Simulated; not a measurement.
# Stationary points along a deformation path in SrNbNO2

Theory: DFT PBE, scalar-relativistic, plane waves, PAW. The runs took a 420 eV cutoff, a Γ-centred 14×14×14 mesh and Gaussian smearing (0.15 eV). No spin polarisation. Energies are free energies at this smearing, counted from the undisturbed cell; pressure is positive in compression.

The starting cell (relaxed at this level; it needn't be the usual structure):

```
Sr Nb N O
1.0
     4.05390    0.00000    0.00000
     0.00000    4.05390    0.00000
     0.00000    0.00000    4.09189
Sr Nb N O
1 1 1 2
Direct
  0.00000 0.00000 0.00000
  0.50000 0.50000 0.50000
  0.50000 0.50000 0.00000
  0.50000 0.00000 0.50000
  0.00000 0.50000 0.50000
```

At fixed volume and fractional coordinates, lengths along (0.000, 0.000, 1.000) are scaled against those across it; ρ is that ratio over its starting value. V = 13.449 Å³/atom. Δσ is the stress along the axis less the mean stress across it (compression positive).

| ρ | ΔE (meV/atom) | Δσ (GPa) | space group |
| --- | --- | --- | --- |
| 0.850 | 248.4 | 58.85 | P4/mmm |
| 0.920 | 60.3 | 27.00 | P4/mmm |
| 1.000 | 0.0 | 0.00 | P4/mmm |
| 1.100 | 66.2 | -23.98 | P4/mmm |
| 1.200 | 230.8 | -43.53 | P4/mmm |

Question: How does the stress give the slope of the energy, and where is the energy stationary?

Answer: Along the path d ln(length) is 2/3 d ln ρ on the axis and −1/3 d ln ρ across it, so dE/d ln ρ = −(2/3) V Δσ: the energy falls with ρ where Δσ is positive. Δσ vanishes or changes sign at ρ = 1.000 (P4/mmm), a minimum at 0.0 meV/atom. Pairs of stationary points between two samples would go unseen, and could change a minimum read from distant neighbours into a maximum.

Question: Integrate that slope from ρ = 1 to 0.850 by the trapezoid rule.

Answer: With V/N in Å³ and 1 eV/Å³ = 160.2 GPa the slopes at ρ = 1.000, 0.920, 0.850 are 0, -1511, -3293 meV/atom per unit of ln ρ. The steps add 63.0 + 190.1 = 253.1 meV/atom, against 248.4 from the energies; the trapezoid rule misses the curvature of the slope within each step.

The gap closes along the scan, which can put kinks into the curve.

Cost: 5 runs of about 2.3 core-minutes in all, on Arm Neoverse V1 (shared hosts).